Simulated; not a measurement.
**What DFT gives for Cu2WS4**

```
CELL_PARAMETERS angstrom
-2.73830 2.73830 5.06423
2.73830 -2.73830 5.06423
2.73830 2.73830 -5.06423
ATOMIC_POSITIONS crystal
W 0.00000 0.00000 0.00000
Cu 0.00000 0.50000 0.50000
Cu 0.50000 0.00000 0.50000
S 0.35700 0.35700 0.47620
S 0.64300 0.11920 0.00000
S 0.88080 0.88080 0.52380
S 0.11920 0.64300 0.00000
```

The numbers come from plane-wave PAW DFT: r2SCAN, collinear spin, 500 eV, 5×5×5 Γ-centred k points, fermi-dirac occupations (width 0.1 eV). Nothing was relaxed.

The state carries no moments; the state need not be the lowest.

Charges: Bader charges in e: Cu +0.55, W +1.70, S -0.70. In the mean W gives up most and S takes most.
Band edges: Within 0.7 eV of the edges, the states project mainly on S p (58 %) and Cu d (37 %) below the gap and on W d (51 %) and S p (35 %) above it.
Formation energy: -0.53 eV an atom against the elements' usual phases (free molecules for gases, crystals otherwise, with no correction for O₂ or N₂), so it is bound against them; other compounds may still compete. Relaxing would lower it.
Electronic structure: The gap is 1.41 eV, indirect or between spins (the least direct gap found is 2.03 eV). A semilocal functional usually gives too small a gap.

Origin: a database entry at a rescaled volume. Caveats: the input typed no starting moments; no spin-orbit coupling, which can shift this gap by tenths of an eV.

Run time: the run behind this (7 atoms in its input) needed 2.4 min of wall time on one thread (processor not recorded). The program was a development build.
